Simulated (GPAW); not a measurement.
CaF2:

```xyz
3
Lattice="3.7496 0.0000 0.0000 0.0000 3.7496 0.0000 0.0000 0.0000 3.0229" Properties=species:S:1:pos:R:3 pbc="T T T"
Ca    0.0000    0.0000    1.5114
F     1.8748    0.0000    0.0000
F     0.0000    1.8748    0.0000
```

The cell comes from a database or a generator and needn't be the stable form of this composition.

Base run:

| Property | Result |
| --- | --- |
| Program | GPAW 26.7.0 |
| Functional | PBE |
| Potentials or basis | GPAW PAW data sets (gpaw-data 1.2.1) |
| Cutoff | 800 eV |
| Basis | pw |
| k mesh | 7 × 7 × 9 |
| Occupations | fermi-dirac, width 0.05 eV |
| Spin | no spin polarisation |

Its results: band gap on the k mesh 5.22 eV, indirect (least direct gap 5.76 eV); pressure -1.3 GPa.

Problem. The run is repeated on the same cell with these changes: functional from PBE to r2SCAN; k mesh from 7 × 7 × 9 to 6 × 6 × 7. What comes out?

Solution. Band gap on the k mesh 5.82 eV, indirect (least direct gap 6.41 eV); pressure -4.6 GPa.

Several settings changed at once, so the effect can't be laid on one alone.

Caveats: an odd mesh through Γ misses points on the zone boundary, where band edges often lie (some runs); the PAW data sets were made with another functional, which shifts forces and pressure a little (some runs).

Wall time of the runs with 3 atoms in the input: PBE single point, 1.7 min; r2SCAN band structure, 6.5 min. They ran on one thread of Intel Xeon at 2.5 GHz (Skylake/Cascade Lake). This isn't a like-for-like benchmark. The hosts were shared, so the times are rough.
